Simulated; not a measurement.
# InRh: further runs on the relaxed cell

An exercise on one series of results from a longer session: the logs are not shown, and one member is left open.

Program: an electronic-structure code. Level of theory: DFT PBE, scalar-relativistic, plane waves, PAW. These are calculated values, not measurements.

## The structure to begin with

It takes space group Pm-3m (No. 221, cubic). Conventional cell: a = 3.237 Å, b = 3.237 Å, c = 3.237 Å, α = 90.00°, β = 90.00°, γ = 90.00°. In (site symmetry m-3m) is surrounded by 8 Rh at 2.80 Å. Around Rh (site symmetry m-3m) lie 8 In at 2.80 Å.

As a file:

```
In Rh
1.0
     3.23703    0.00000    0.00000
     0.00000    3.23703    0.00000
     0.00000    0.00000    3.23703
In Rh
1 1
Direct
  0.50000 0.50000 0.50000
  0.00000 0.00000 0.00000
```

It is the result of an earlier relaxation at this level (volume 16.96 Å³/atom; gap on the mesh: none (metal)).

Set-up of the first run:

The input, input.yaml:

```yaml
crystal:
  lattice:
    - [3.196, 0.0, 0.0]
    - [0.0, 3.196, 0.0]
    - [0.0, 0.0, 3.196]
  atoms:
    - { symbol: In, position: [0.5, 0.5, 0.5] }
    - { symbol: Rh, position: [0.0, 0.0, 0.0] }
basis:
  ecutwfc: 420
kpoints:
  mp_grid: { grid: [14, 14, 14] }
hamiltonian:
  xc: pbe
scf:
  occupations: { method: gaussian, width: 0.1 }
output:
  forces: true
  stress: true
  eigenvalues: true
  populations: true
```

The run is started by

```console
dft run input.yaml --threads 1 --pin off --max-ram 2560MiB --backend cpu --events-out ev --progress --plain --runs-dir out
```

Among the steps run: Back to the database's cell; The cell scaled to 0.97 of its volume; The cell scaled to 1.03 of its volume; The cell scaled to 0.94 of its volume; Point at V/V0 = 1.06; The cell scaled to 0.91 of its volume; Point at V/V0 = 1.10; Volume × 0.88.

One table of the session follows, with a row left open; its other results are not shown here.

It belongs to the step «Fit of the equation of state». 

| volume (Å³/atom) | energy above the lowest point (meV/atom) | pressure (GPa) |
| --- | --- | --- |
| 14.924 | 148.9 | 26.71 |
| 15.433 | 78.2 | 18.11 |
| 15.942 | 32.5 | 10.94 |
| 16.451 | 7.6 | 4.97 |
| 16.959 | 0.0 | 0.00 |
| 17.468 | ? | ? |
| 17.977 | 25.7 | -7.55 |
| 18.655 | 65.8 | -11.18 |

Estimate the missing values for volume (Å³/atom) = 17.468.

Worked estimate for «energy above the lowest point (meV/atom)». A straight line through the neighbours (16.959, 0.0) and (17.977, 25.7) gives 0.0 + (25.7 − 0.0) × (17.468 − 16.959) / (17.977 − 16.959) = 12.8; a parabola fitted to 4 rows on both sides gives 7.1.

The run gave: energy above the lowest point (meV/atom): 6.8; pressure (GPa): -4.13. In «energy above the lowest point (meV/atom)» the line misses by +6.0 and the parabola by +0.3.

Wall time of the runs with 2 atoms in the input, where recorded: PBE single point (8 runs), 3 to 5.8 s each on one thread of Intel Xeon Platinum 8488C (Sapphire Rapids); PBE cell relaxation, 29 s on one thread of Arm Neoverse V2. Each time covers all that its run computed. The hosts were shared with other jobs. The program was a development build.
